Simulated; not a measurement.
# ZnGa2Te4: short molecular dynamics of a 7-atom cell

Aim: follow the atoms of ZnGa2Te4 (database structure) in time, from their lattice sites. Runs: PBE, 20 steps of 2 fs under a Nosé-Hoover thermostat at 450 K; r2SCAN, 20 steps of 2 fs under a Langevin thermostat at 800 K. The cell is a 1×1×1 supercell of the structure relaxed with r2SCAN.

All numbers below are computed with an electronic-structure code (DFT, plane waves, PAW, no spin polarisation).

### 1 The starting structure

The cell holds 7 atoms (Ga2Te4Zn): a = 7.315 Å, b = 7.315 Å, c = 7.315 Å, α = 131.43°, β = 131.43°, γ = 71.13°.

As a file:

```
Zn Ga Te
1.0
    -3.00851    3.00851    5.95074
     3.00851   -3.00851    5.95074
     3.00851    3.00851   -5.95074
Zn Ga Te
1 2 4
Direct
  0.00000 0.00000 0.00000
  0.50000 0.50000 0.00000
  0.25000 0.75000 0.50000
  0.39754 0.89439 0.02689
  0.10561 0.13250 0.50315
  0.62935 0.60246 0.49685
  0.86750 0.37065 0.97311
```

### 2 Run 1: PBE

input.yaml

```yaml
crystal:
  lattice:
    - [-3.0085083017, 3.0085083017, 5.9507363216]
    - [3.0085083017, -3.0085083017, 5.9507363216]
    - [3.0085083017, 3.0085083017, -5.9507363216]
  atoms:
    - { symbol: Zn, position: [0.0, 0.0, 0.0] }
    - { symbol: Ga, position: [0.5, 0.5, 0.0] }
    - { symbol: Ga, position: [0.25, 0.75, 0.5] }
    - { symbol: Te, position: [0.3975415711, 0.8943933039, 0.026891965] }
    - { symbol: Te, position: [0.1056066961, 0.1324986611, 0.5031482672] }
    - { symbol: Te, position: [0.6293503938, 0.6024584289, 0.4968517328] }
    - { symbol: Te, position: [0.8675013389, 0.3706496062, 0.973108035] }
kpoints:
  mp_grid: { grid: [4, 4, 4] }
hamiltonian:
  xc: pbe
scf:
  occupations: { method: fermi_dirac, width: 0.039 }
md:
  ensemble: nvt_nose_hoover
  temperature: 450
  timestep: 2.0
  n_steps: 20
  initial_velocities: maxwell_boltzmann
  seed: 7096
```

On the command line:

```bash
$ dft run input.yaml --threads 4 --pin off --max-ram 4608MiB --backend cpu --events-out ev --progress --plain --runs-dir out
```

The program printed, cut to the lines that bear on the results:

```text
Warning: md: disabling space-group detection — thermal motion breaks the input geometry's symmetry, so no spatial operation reduces the k-mesh or symmetrises the density; time reversal is kept, so that k and −k are solved as one point where they differ and the mesh holds both, and exact [...]
Warning: RAYON_NUM_THREADS=4 ignored (pool sized by the plan → 4); use --threads N
[...]
Pseudopotentials: kind: paw
Pseudopotential: Zn, paw, valence charge 12, recommended cutoff 420 eV (normal), Zn.paw
Pseudopotential: Ga, paw, valence charge 13, recommended cutoff 420 eV (normal), Ga.paw
Pseudopotential: Te, paw, valence charge 16, recommended cutoff 420 eV (normal), Te.paw
Functional definition: PBE
[...]
Crystal: 7 atoms, lattice volume = 215.443 Å³
Basis set: ecut = 420 eV, 4203 PW (Γ), exchange–correlation on 100×100×100 points (8 copies of the dense FFT grid, shifted against one another)
Bands: 62, of which v1, the nominal top of the filled ones, is band 51 counted from 1 (50 counted from 0)
Symmetry: 1 space group operations
k-points: 36 of 64 (time reversal used)
[...]
SCF iter   1: F=—  HF=-38807.545809 eV  |F-HF|=—  |Δ(HF+E_count)|=         —  Δρ=8.32e-4  dr2=1.64e-3  ethr=1.77e-3  ⟨swp⟩=6.3  Hψ=8724  notcnv=0  defer=18
[...]
md step     0: t =     0.00 fs  T =   450.0 K  F+E_penalty+E_count = -38807.54301997 eV  E_kin = 0.349002 eV  conserved = -38807.19401797 eV  (9 SCF iters)
[...]
md step     5: t =    10.00 fs  T =   411.5 K  F+E_penalty+E_count = -38807.51310206 eV  E_kin = 0.319132 eV  conserved = -38807.19400588 eV  (2 SCF iters)
[...]
md step     6: t =    12.00 fs  T =   392.7 K  F+E_penalty+E_count = -38807.49850222 eV  E_kin = 0.304593 eV  conserved = -38807.19398869 eV  (3 SCF iters)
```

### 3 More of the same log: nvt_nose_hoover at 450 K

Output, continued, cut to the lines that bear on the results:

```text
SCF iter   1: F=—  HF=-38807.481551 eV  |F-HF|=—  |Δ(HF+E_count)|=         —  Δρ=8.85e-6  dr2=5.92e-8  ethr=1.16e-9  ⟨swp⟩=2.2  Hψ=4088  notcnv=0  defer=67
[...]
md step     7: t =    14.00 fs  T =   371.0 K  F+E_penalty+E_count = -38807.48155079 eV  E_kin = 0.287736 eV  conserved = -38807.19396646 eV  (3 SCF iters)
[...]
md step    10: t =    20.00 fs  T =   293.2 K  F+E_penalty+E_count = -38807.42069766 eV  E_kin = 0.227419 eV  conserved = -38807.19387484 eV  (7 SCF iters)
[...]
md step    13: t =    26.00 fs  T =   210.8 K  F+E_penalty+E_count = -38807.35580635 eV  E_kin = 0.163461 eV  conserved = -38807.19376502 eV  (2 SCF iters)
[...]
md step    16: t =    32.00 fs  T =   143.4 K  F+E_penalty+E_count = -38807.30238756 eV  E_kin = 0.111232 eV  conserved = -38807.19367133 eV  (2 SCF iters)
[...]
md step    20: t =    40.00 fs  T =   104.8 K  F+E_penalty+E_count = -38807.27068238 eV  E_kin = 0.081294 eV  conserved = -38807.19362700 eV  (6 SCF iters)
SCF converged after 6 iterations
Free energy (F): -38807.270682 eV
[...]
E sigma→0 (E₀):  -38807.270682 eV
Entropy (-TS):   -0.000001 eV (-0.000 meV/atom)
Fermi energy:    7.481392 eV
[...]
--- Forces (eV/Å), atoms counted from 1 ---
  atom   1  Zn     0.64425114    -0.50633161    -0.88841812
  atom   2  Ga     0.34454023    -0.68842525    -0.22417191
  atom   3  Ga     1.02924368    -0.95355459    -0.72424645
  atom   4  Te    -1.02474232     0.82227422     0.52410028
  atom   5  Te    -0.41853458     0.22721458     0.26647911
  atom   6  Te    -0.48535247     0.85888000     0.51007048
  atom   7  Te    -0.08940731     0.23994020     0.53619515
[...]
--- MD trajectory: 20 steps, t = 0.0 → 40.0 fs ---
  final state: T = 104.8 K   F+E_penalty+E_count = -38807.27068238 eV   E_kin = 0.081294 eV
  conserved energy: peak-to-peak 4.001e-4 eV (5.716e-5 eV/atom) over 40.0 fs
```

It took 4.1 min on 4 threads of Arm Neoverse N1, shared host; peak memory 1.1 GiB.

### 4 What the atoms did

The trajectory, step by step (energies from step 0); msd is the mean square displacement from the start, the centre of mass held:

```
time (fs)  T (K)  potential energy change (meV/atom)  conserved energy change (meV/atom)  msd Zn (Å²)  msd Ga (Å²)  msd Te (Å²)
      0.0    450                                 0.0                                0.00        0.000        0.000        0.000
      2.0    450                                 0.0                                0.00        0.000        0.000        0.000
      4.0    446                                 0.4                                0.00        0.000        0.000        0.000
      6.0    439                                 1.3                                0.00        0.001        0.001        0.000
      8.0    427                                 2.6                                0.00        0.001        0.001        0.000
     10.0    411                                 4.3                                0.00        0.002        0.002        0.001
     12.0    393                                 6.4                                0.00        0.003        0.003        0.001
     14.0    371                                 8.8                                0.01        0.004        0.003        0.001
     16.0    347                                11.5                                0.01        0.005        0.004        0.001
     18.0    321                                14.4                                0.02        0.006        0.005        0.002
     20.0    293                                17.5                                0.02        0.007        0.006        0.002
     22.0    265                                20.6                                0.03        0.008        0.007        0.002
     24.0    238                                23.7                                0.03        0.009        0.008        0.003
     26.0    211                                26.7                                0.04        0.011        0.009        0.003
     28.0    186                                29.6                                0.04        0.012        0.010        0.004
     30.0    163                                32.1                                0.05        0.013        0.011        0.004
     32.0    143                                34.4                                0.05        0.014        0.011        0.005
     34.0    127                                36.2                                0.05        0.015        0.012        0.005
     36.0    115                                37.6                                0.05        0.015        0.012        0.005
     38.0    108                                38.5                                0.06        0.016        0.013        0.006
     40.0    105                                38.9                                0.06        0.016        0.013        0.006
```

time (fs), T (K) and a bar:
```
      0.0        450 ##############################
      2.0        450 ##############################
      4.0        446 ##############################
      6.0        439 #############################
      8.0        427 ############################
     10.0        411 ###########################
     12.0        393 #########################
     14.0        371 #######################
     16.0        347 #####################
     18.0        321 ###################
     20.0        293 ################
     22.0        265 ##############
     24.0        238 ############
     26.0        211 #########
     28.0        186 #######
     30.0        163 #####
     32.0        143 ###
     34.0        127 ##
     36.0        115 #
     38.0        108 
     40.0        105
```

### 5 Snapshots as a file

Extended XYZ, with forces in eV/Å:

```xyz
7
Lattice="-3.009 3.009 5.951 3.009 -3.009 5.951 3.009 3.009 -5.951" Properties=species:S:1:pos:R:3:forces:R:3 pbc="T T T" time_fs=4.0 T=446 dE=0.0028
Zn   -0.012    0.008    0.011    0.072   -0.041   -0.107
Ga   -0.004    0.009    5.955    0.052   -0.110   -0.026
Ga    2.995    0.011    2.989    0.145   -0.133   -0.090
Te    1.587   -1.420    7.529    0.006    0.177    0.141
Te    1.602    1.428   -1.582    0.027   -0.111   -0.064
Te    1.413    1.573    4.369   -0.150    0.265   -0.024
Te    1.430    4.421    1.571   -0.152   -0.049    0.171
7
Lattice="-3.009 3.009 5.951 3.009 -3.009 5.951 3.009 3.009 -5.951" Properties=species:S:1:pos:R:3:forces:R:3 pbc="T T T" time_fs=10.0 T=411 dE=0.0299
Zn   -0.029    0.021    0.027    0.189   -0.119   -0.275
Ga   -0.010    0.022    5.961    0.129   -0.268   -0.073
Ga    2.975    0.027    3.008    0.372   -0.342   -0.237
Te    1.604   -1.428    7.530   -0.224    0.306    0.213
Te    1.614    1.420   -1.591   -0.077   -0.037   -0.002
Te    1.412    1.569    4.361   -0.240    0.433    0.106
Te    1.426    4.419    1.563   -0.148    0.027    0.268
7
Lattice="-3.009 3.009 5.951 3.009 -3.009 5.951 3.009 3.009 -5.951" Properties=species:S:1:pos:R:3:forces:R:3 pbc="T T T" time_fs=16.0 T=347 dE=0.0804
Zn   -0.045    0.032    0.042    0.311   -0.213   -0.445
Ga   -0.015    0.034    5.967    0.200   -0.411   -0.123
Ga    2.957    0.041    3.027    0.597   -0.550   -0.389
Te    1.620   -1.436    7.532   -0.448    0.442    0.299
Te    1.625    1.413   -1.599   -0.173    0.035    0.060
Te    1.410    1.566    4.354   -0.339    0.598    0.239
Te    1.421    4.417    1.555   -0.148    0.099    0.358
7
Lattice="-3.009 3.009 5.951 3.009 -3.009 5.951 3.009 3.009 -5.951" Properties=species:S:1:pos:R:3:forces:R:3 pbc="T T T" time_fs=20.0 T=293 dE=0.1223
Zn   -0.054    0.040    0.050    0.392   -0.280   -0.554
Ga   -0.018    0.041    5.970    0.242   -0.494   -0.155
Ga    2.947    0.048    3.038    0.735   -0.678   -0.485
Te    1.631   -1.440    7.534   -0.588    0.532    0.359
Te    1.632    1.408   -1.604   -0.232    0.080    0.101
Te    1.408    1.565    4.350   -0.402    0.698    0.323
Te    1.418    4.415    1.551   -0.148    0.142    0.411
7
Lattice="-3.009 3.009 5.951 3.009 -3.009 5.951 3.009 3.009 -5.951" Properties=species:S:1:pos:R:3:forces:R:3 pbc="T T T" time_fs=24.0 T=238 dE=0.1661
Zn   -0.063    0.046    0.058    0.467   -0.345   -0.655
Ga   -0.020    0.046    5.973    0.279   -0.564   -0.184
Ga    2.938    0.055    3.048    0.854   -0.790   -0.571
Te    1.640   -1.444    7.536   -0.716    0.617    0.417
Te    1.639    1.403   -1.609   -0.284    0.121    0.140
Te    1.406    1.565    4.346   -0.456    0.782    0.397
Te    1.414    4.414    1.547   -0.145    0.178    0.456
7
Lattice="-3.009 3.009 5.951 3.009 -3.009 5.951 3.009 3.009 -5.951" Properties=species:S:1:pos:R:3:forces:R:3 pbc="T T T" time_fs=30.0 T=163 dE=0.2250
Zn   -0.075    0.054    0.066    0.562   -0.432   -0.781
Ga   -0.023    0.052    5.977    0.320   -0.641   -0.215
Ga    2.929    0.061    3.061    0.984   -0.911   -0.669
Te    1.653   -1.449    7.540   -0.874    0.727    0.487
Te    1.649    1.396   -1.616   -0.348    0.173    0.194
Te    1.401    1.567    4.341   -0.508    0.866    0.478
Te    1.408    4.413    1.542   -0.135    0.219    0.506
7
Lattice="-3.009 3.009 5.951 3.009 -3.009 5.951 3.009 3.009 -5.951" Properties=species:S:1:pos:R:3:forces:R:3 pbc="T T T" time_fs=36.0 T=115 dE=0.2632
Zn   -0.083    0.060    0.069    0.625   -0.490   -0.863
Ga   -0.023    0.055    5.980    0.341   -0.682   -0.227
Ga    2.924    0.063    3.071    1.039   -0.963   -0.719
Te    1.663   -1.451    7.546   -0.984    0.800    0.524
Te    1.657    1.389   -1.623   -0.396    0.211    0.240
Te    1.395    1.571    4.337   -0.513    0.886    0.514
Te    1.402    4.413    1.538   -0.112    0.239    0.532
7
Lattice="-3.009 3.009 5.951 3.009 -3.009 5.951 3.009 3.009 -5.951" Properties=species:S:1:pos:R:3:forces:R:3 pbc="T T T" time_fs=40.0 T=105 dE=0.2723
Zn   -0.087    0.063    0.069    0.644   -0.506   -0.888
Ga   -0.023    0.055    5.981    0.345   -0.688   -0.224
Ga    2.924    0.061    3.075    1.029   -0.954   -0.724
Te    1.669   -1.451    7.550   -1.025    0.822    0.524
Te    1.663    1.385   -1.628   -0.419    0.227    0.266
Te    1.391    1.575    4.335   -0.485    0.859    0.510
Te    1.398    4.412    1.536   -0.089    0.240    0.536
```

### 6 Run 2: r2SCAN

input.yaml, as its differences from that of step 2:

```diff
@@ -16,8 +16,8 @@
 hamiltonian:
-  xc: pbe
+  xc: r2scan
 scf:
-  occupations: { method: fermi_dirac, width: 0.039 }
+  occupations: { method: fermi_dirac, width: 0.069 }
 md:
-  ensemble: nvt_nose_hoover
-  temperature: 450
+  ensemble: nvt_langevin
+  temperature: 800
   timestep: 2.0
@@ -25,2 +25,2 @@
   initial_velocities: maxwell_boltzmann
-  seed: 7096
+  seed: 1468
```

On the command line:

```bash
$ dft run input.yaml --threads 4 --pin off --max-ram 4608MiB --backend cpu --events-out ev --progress --plain --runs-dir out
```

The program printed:

```text
Warning: md: disabling space-group detection — thermal motion breaks the input geometry's symmetry, so no spatial operation reduces the k-mesh or symmetrises the density; time reversal is kept, so that k and −k are solved as one point where they differ and the mesh holds both, and exact exchange and, on two spinor components, a DFT+U term hold to it where the run has them: on two components no moment then forms, and a state that bears one, which a typed moment (crystal.atoms[].spin; refused beside efield: under a hybrid functional) reaches, can lie lower, under hf by electronvolts; crystal.symmetry.detect: false (a key that needs symmetry detection or time reversal refuses this as the deck is read) with time_reversal: false beside it drops time reversal too
Warning: RAYON_NUM_THREADS=4 ignored (pool sized by the plan → 4); use --threads N
Engine: dft, aarch64-unknown-linux-gnu
Pseudopotentials: kind: paw
Pseudopotential: Zn, paw, valence charge 12, recommended cutoff 500 eV (meta_gga), Zn.paw
Pseudopotential: Ga, paw, valence charge 13, recommended cutoff 500 eV (meta_gga), Ga.paw
Pseudopotential: Te, paw, valence charge 16, recommended cutoff 500 eV (meta_gga), Te.paw
Functional definition: r2SCAN
  parameter k0 = 0.174
  parameter k1 = 0.065
  parameter a1 = 4.9479
  exchange = r2scan_x(k0 = k0, k1 = k1, a1 = a1)
  correlation = r2scan_c
Crystal: 7 atoms, lattice volume = 215.443 Å³
Basis set: ecut = 500 eV, 5485 PW (Γ), exchange–correlation on 216×216×216 points (64 copies of the dense FFT grid, shifted against one another)
Bands: 62, of which v1, the nominal top of the filled ones, is band 51 counted from 1 (50 counted from 0)
Symmetry: 1 space group operations
k-points: 36 of 64 (time reversal used)
Non-local potential: Zn, projectors of the file, l = 0: 2, l = 1: 2, l = 2: 3, l = 3: 1
Non-local potential: Ga, projectors of the file, l = 0: 2, l = 1: 2, l = 2: 3, l = 3: 1
Non-local potential: Te, projectors of the file, l = 0: 2, l = 1: 2, l = 2: 2, l = 3: 2
PAW form: soft (Blöchl's): semilocal exchange-correlation on the pseudo side does not see the compensation charge
PAW frozen core: Zn, regenerated for the run's functional (the file was generated under x = pbe(κ = 0.804, μ = 0.2195149727645171), c = pbe(β = 0.06672455060314922))
PAW frozen core: Ga, regenerated for the run's functional (the file was generated under x = pbe(κ = 0.804, μ = 0.2195149727645171), c = pbe(β = 0.06672455060314922))
PAW frozen core: Te, regenerated for the run's functional (the file was generated under x = pbe(κ = 0.804, μ = 0.2195149727645171), c = pbe(β = 0.06672455060314922))
PAW one-centre angular grid: Zn, 590 points (default); XC on 261 of its mesh's 2673 points in the sphere
PAW one-centre angular grid: Ga, 590 points (default); XC on 160 Gauss nodes
PAW one-centre angular grid: Te, 590 points (default); XC on 160 Gauss nodes
Initial density: superposition of atomic densities (neutral atoms: chi_scale 0, normalization atom), corrected by the library's trained network
Initial wavefunctions: pseudopotential atomic-orbital guess
Functional: x = r2scan, c = r2scan; τ floored in thin density (d = 2e-4 eV/Å³)
SCF iter   1: F=—  HF=-38888.778287 eV  |F-HF|=—  |Δ(HF+E_count)|=         —  Δρ=8.17e-3  dr2=6.27e-2  dr2_τ=9.08e-3  ethr=1.77e-3  ⟨swp⟩=6.5  Hψ=8793  notcnv=0  defer=25
preconditioner: auto → Resta (q_TF=auto, 2.409 Å⁻¹)  ε∞=3.3  [insulator: Δε(μ)=1.461 eV  Ē_g=13.138 eV  σ=0.069 eV  W_gap=1.00  n_scr=60 (ndim 8)  ℏωp=19.9 eV  f_vac=0.073  D(μ)=0.00/eV (n_scr^D=0)  ε∞_Penn≈3.3]
SCF iter   2: F=—  HF=-38888.791363 eV  |F-HF|=—  |Δ(HF+E_count)|=   1.31e-2  Δρ=1.78e-3  dr2=6.12e-3  dr2_τ=2.54e-4  ethr=6.14e-5  ⟨swp⟩=2.0  Hψ=4005  notcnv=0  defer=99
SCF iter   3: F=—  HF=-38888.789654 eV  |F-HF|=—  |Δ(HF+E_count)|=   1.71e-3  Δρ=1.82e-3  dr2=3.66e-3  dr2_τ=2.82e-5  ethr=6.00e-6  ⟨swp⟩=2.0  Hψ=3249  notcnv=0  defer=63
automatic band count: iteration 3 solves 61 bands in place of 62: the levels show a gap, and the empty bands left out lie too high to hold charge; the band table lists the bands solved (type scf.n_extra_bands for more)
SCF iter   4: F=—  HF=-38888.790212 eV  |F-HF|=—  |Δ(HF+E_count)|=   5.58e-4  Δρ=6.33e-4  dr2=4.96e-4  dr2_τ=8.00e-6  ethr=3.59e-6  ⟨swp⟩=2.1  Hψ=3246  notcnv=0  defer=63
SCF iter   5: F=—  HF=-38888.789976 eV  |F-HF|=—  |Δ(HF+E_count)|=   2.36e-4  Δρ=1.57e-4  dr2=4.52e-5  dr2_τ=8.96e-7  ethr=4.87e-7  ⟨swp⟩=2.0  Hψ=3480  notcnv=0  defer=63
SCF iter   6: F=—  HF=-38888.789992 eV  |F-HF|=—  |Δ(HF+E_count)|=   1.63e-5  Δρ=5.19e-5  dr2=6.68e-6  dr2_τ=1.41e-7  ethr=4.43e-8  ⟨swp⟩=2.5  Hψ=3983  notcnv=0  defer=34
automatic band count: iteration 6 solves 60 bands in place of 61: the levels show a gap, and the empty bands left out lie too high to hold charge; the band table lists the bands solved (type scf.n_extra_bands for more)
SCF iter   7: F=—  HF=-38888.789994 eV  |F-HF|=—  |Δ(HF+E_count)|=   1.96e-6  Δρ=2.02e-5  dr2=1.30e-6  dr2_τ=7.39e-9  ethr=6.54e-9  ⟨swp⟩=2.0  Hψ=3929  notcnv=0  defer=34
SCF iter   8: F=—  HF=-38888.789994 eV  |F-HF|=—  |Δ(HF+E_count)|=   2.14e-7  Δρ=5.57e-6  dr2=7.50e-8  dr2_τ=1.35e-9  ethr=1.27e-9  ⟨swp⟩=3.0  Hψ=3954  notcnv=0  defer=34
SCF iter   9: F=—  HF=-38888.789994 eV  |F-HF|=—  |Δ(HF+E_count)|=   2.01e-8  Δρ=1.58e-6  dr2=7.44e-9  dr2_τ=1.32e-10  ethr=7.35e-11  ⟨swp⟩=2.0  Hψ=3956  notcnv=0  defer=34
SCF iter  10: F=-38888.789994 eV  HF=-38888.789994 eV  |F-HF|=3.13e-10  |Δ(HF+E_count)|=   1.61e-9  Δρ=5.87e-7  dr2=8.07e-10  dr2_τ=2.28e-11  ethr=6.86e-12  ⟨swp⟩=5.0  Hψ=7283  notcnv=0
SCF 1 converged in 10 iterations: F = -38888.789994 eV  dr2 = 8.07e-10
md step     0: t =     0.00 fs  T =   685.7 K  F+E_penalty+E_count = -38888.78999428 eV  E_kin = 0.620448 eV  (10 SCF iters)
[... from here on, the SCF cycles and remarks between the steps are left out, and one step in 2 is shown ...]
md step     1: t =     2.00 fs  T =   650.7 K  F+E_penalty+E_count = -38888.78837131 eV  E_kin = 0.588774 eV  (8 SCF iters)
md step     3: t =     6.00 fs  T =   679.4 K  F+E_penalty+E_count = -38888.77466669 eV  E_kin = 0.614709 eV  (8 SCF iters)
md step     5: t =    10.00 fs  T =   752.2 K  F+E_penalty+E_count = -38888.74534778 eV  E_kin = 0.680629 eV  (6 SCF iters)
md step     7: t =    14.00 fs  T =   825.9 K  F+E_penalty+E_count = -38888.69893323 eV  E_kin = 0.747256 eV  (6 SCF iters)
md step     9: t =    18.00 fs  T =   799.9 K  F+E_penalty+E_count = -38888.64330280 eV  E_kin = 0.723724 eV  (5 SCF iters)
md step    11: t =    22.00 fs  T =   798.4 K  F+E_penalty+E_count = -38888.57690988 eV  E_kin = 0.722411 eV  (5 SCF iters)
[... 4 lines left out ...]
Step cancelled. What follows is not a result of the run: it is the report of the last solve that finished, which converged after 5 SCF iterations.
Free energy (F): -38888.576910 eV
Harris-Foulkes:  -38888.576910 eV  (|F-HF|=3.55e-9)
Internal energy: -38888.576899 eV  (E = F + TS)
E sigma→0 (E₀):  -38888.576905 eV
Entropy (-TS):   -0.000011 eV (-0.002 meV/atom)
Fermi energy:    7.385335 eV
--- Per-component energies (eV) ---
  E_band       = -1339.092470
  E_kinetic    = 1080.031693
  E_local      = -11996.424951  (includes V_loc(G=0)·N_el)
  E_nonlocal   = 230.839152
  E_hartree    = 6377.550593
  E_xc         = -707.542126
  E_vxc        = -616.566146  (∫ρ·V_xc dr)
  E_paw        = -24604.860186  (= ΣΔE_a)
  E_vpaw       = -2828.442966  (= ΣTr[D̂ρ^β])
  E_aug_tail   = -0.000300  (compensation charges beyond the density's cutoff)
  E_vtau       = 36.369329  (kinetic-family band-sum trace: ∫τ·v_τ [+ j·A + Jᵃ·Aᵃ] dr)
  E_ewald      = -9267.821438
  E_core_change = -0.349337  (= ΣΔE_core)
  E_smearing   = -0.000011  (= −TS)
  E_closure    = 0.000000  (closes the sum)
  Σ components = -38888.576910   (vs F -38888.576910, Δ=0.00e0)
--- Forces (eV/Å), atoms counted from 1 ---
  atom   1  Zn     0.19833120    -0.11722990     0.15758572
  atom   2  Ga     0.77575219    -1.06895767    -0.21121440
  atom   3  Ga     0.44846627    -0.01723341    -0.59737289
  atom   4  Te    -0.64402419     0.28097805     0.23904543
  atom   5  Te     0.09461813     0.52038700    -0.12781150
  atom   6  Te    -0.21751177    -0.02773886    -0.32971506
  atom   7  Te    -0.65560184     0.42978617     0.86949938
  max |Σ_I F_I| component: 3.00e-5 eV/Å
End of that report.
Error: SIGTERM received: cancelled by the caller after 2 completed SCF iterations
```

Wall time 7.6 min (4 threads of Arm Neoverse N1, shared host).

(Part 1 of 2 ends here.)
